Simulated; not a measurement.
**HfS3 (P2_1/m), a vibration from a frozen displacement**

Computed with DFT PBEsol, scalar-relativistic, plane waves, PAW. The runs took a 420 eV cutoff, a Γ-centred 6×8×4 mesh and Gaussian smearing (0.05 eV). Spin–orbit coupling is left out, which matters for the heavy elements here. No spin polarisation. Energies are free energies at this smearing, counted from the undisturbed cell; pressure is positive in compression.

Zero of the scan (relaxed at this level; it needn't be the usual structure):

```xyz
8
Lattice="5.0389 0.0000 0.0178 0.0000 3.5680 0.0000 -1.1521 0.0000 9.0059" Properties=species:S:1:pos:R:3 pbc="T T T"
Hf    0.6785    2.6760    5.8826
Hf    3.2083    0.8920    3.1411
S     4.2594    2.6760    1.6058
S    -0.3726    0.8920    7.4179
S     0.6854    0.8920    4.0269
S     3.2014    2.6760    4.9968
S     1.7189    0.8920    7.4280
S     2.1679    2.6760    1.5957
```

The cell holds layers and no dispersion correction was added, so their binding is poorly described.

Atom 7 (S) is moved by x along the Cartesian unit vector (0.707, -0.707, 0.000); the cell and all other atoms stay fixed. The cell's volume is 161.99 Å³; the moved atoms weigh 32.060 u together and the others 517.280 u.

| x (Å) | ΔE (meV/cell) | total force on the moved atoms along the move (eV/Å) | pressure (GPa) |
| --- | --- | --- | --- |
| -0.2000 | 234.36 | 2.5443 | 2.3008 |
| -0.1600 | 144.86 | 1.9388 | 1.7445 |
| -0.1200 | 78.61 | 1.3817 | 1.2391 |
| -0.0400 | 8.12 | 0.4130 | 0.3705 |
| 0.0000 | 0.00 | 0.0012 | 0.0019 |
| 0.0800 | 28.40 | -0.6800 | -0.6178 |
| 0.1600 | 103.95 | -1.1795 | -1.0988 |
| 0.2000 | 154.99 | -1.3656 | -1.2937 |

Question: What frequency belongs to this motion?

Answer: The force constant is k = −dF/dx = 9.702 eV/Å², from the parabola through x = -0.0400, 0 and 0.0800. In every cell the moved atoms swing against the rest, so the mass is μ = m₁m₂/(m₁ + m₂) = 30.189 u, and ν̃ = 521.5 cm⁻¹ × √(|k|/μ) = 296 cm⁻¹. Steps this long are already anharmonic: the energies of the same points give k = 9.302 eV/Å², so the harmonic k is uncertain by that gap or more. The pattern needn't be a normal mode: ν̃² is then a weighted mean of the squared nonzero frequencies at the zone centre of this cell, taken without macroscopic field, so it lies between the lowest and the highest of them.

Question: How far does the harmonic law reach?

Answer: At x = -0.200 Å, kx²/2 = 194.04 meV against the computed 234.36 meV (+20.8 %): the well stiffens in this direction at large amplitude.

Cost: 8 runs of about 13 core-minutes in all, on Arm Neoverse V1 (shared hosts).

The well is markedly skewed: displacing the sulfur by -0.2000 Å costs 234.36 meV, but the opposite step costs only 154.99 meV. The coordinates show why. Atom 7 forms a disulfide pair with atom 4, and negative x pushes it towards this partner and, on balance, towards the hafnium atoms it bonds to. Pauli repulsion then rises steeply, whereas the opposite motion stretches the covalent S–S bond and softens the restoring force. The pressure changes sign accordingly.

Much of the gap between the force-derived and energy-derived constants probably reflects this cubic term, sampled at unequal steps, rather than numerical noise.

The 296 cm⁻¹ should not be assigned to the disulfide stretch, which in such trisulfides lies well above the metal–sulfur modes. The displacement combines motion within the mirror plane with motion normal to it, which belong to different symmetry species, and so mixes S–S stretching with softer Hf–S and bending character. The scan therefore supports a strongly anharmonic local potential, but not a Raman or infrared assignment.
